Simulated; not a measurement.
# Tuning gaps by epitaxial strain

Plane-wave DFT, PBEsol, scalar-relativistic PAW potentials, cutoff 420 eV, no spin-orbit coupling; no spin polarisation. Equal strain along a and b of the conventional cell, c and the atoms relaxed; gaps sought over the whole zone. A star marks a structure that wasn't matched here to a measured phase, so it may never have been made and needn't be stable; unstarred phases aren't always the most stable ones.

| crystal | strain: gap (eV) |
| --- | --- |
| ZnO (P6_3mc) | -6.0 %: 0.588; -4.0 %: 0.633; -2.0 %: 0.672; +0.0 %: 0.704; +2.0 %: 0.723; +4.0 %: 0.731; +6.0 %: 0.748 |
| ZnSe (F-43m) | -6.0 %: 1.184; -4.0 %: 1.224; -2.0 %: 1.241; +0.0 %: 1.239; +2.0 %: 1.074; +4.0 %: 0.923; +6.0 %: 0.784 |
| Na₂Te (Fm-3m) | -4.5 %: 2.069; -3.0 %: 2.063; -1.5 %: 2.045; +0.0 %: 2.020; +1.5 %: 1.938; +3.0 %: 1.856; +4.5 %: 1.774 |
| InGaP₂ (R3m)* | -3.0 %: 0.748; -2.0 %: 0.741; -1.0 %: 0.707; +0.0 %: 0.657; +1.0 %: 0.603; +2.0 %: 0.554; +3.0 %: 0.481 |
| BP (F-43m) | -4.5 %: 0.493; -3.0 %: 0.706; -1.5 %: 0.913; +0.0 %: 1.113; +1.5 %: 0.817; +3.0 %: 0.536; +4.5 %: 0.267 |

What are the slopes on either side of zero strain, and why can they differ?

ZnO (P6_3mc) +16 and +10; ZnSe (F-43m) -1 and -83; Na₂Te (Fm-3m) -17 and -55; InGaP₂ (R3m)* -50 and -54; BP (F-43m) +133 and -197 meV per % (over the first step on the compressive side, then on the tensile side; a positive slope means the gap grows as the plane is stretched). The slope drops from the first side to the second in ZnSe (F-43m), Na₂Te (Fm-3m), BP (F-43m). The gap is the smallest distance between any valence top and conduction valley, so its slope drops where another pair takes over. In ZnSe (F-43m), Na₂Te (Fm-3m), BP (F-43m) the shear part of the strain lowers the cubic symmetry and splits a degenerate band edge or a set of equal valleys, and whichever member moves into the gap sets it on each side of zero. Relaxations kept the strained cell's symmetry, so distortions at large strain weren't sought, and coherent films seldom hold more than 2 to 3 %. Splitting by shear is how strain cuts scattering and transport mass in Si and Ge channels; masses under strain weren't computed. The slope of one pair of band edges is as a rule more reliable than the Kohn–Sham gap, while the strain at which pairs cross shifts with the functional.

Spin-orbit coupling, left out, matters for the members with heavy elements.

Cost: about 27 core-minutes for the runs cited, on Arm Neoverse V1, Intel Xeon 6975P-C (Granite Rapids), Intel Xeon Platinum 8375C (Ice Lake) and other processors (shared hosts).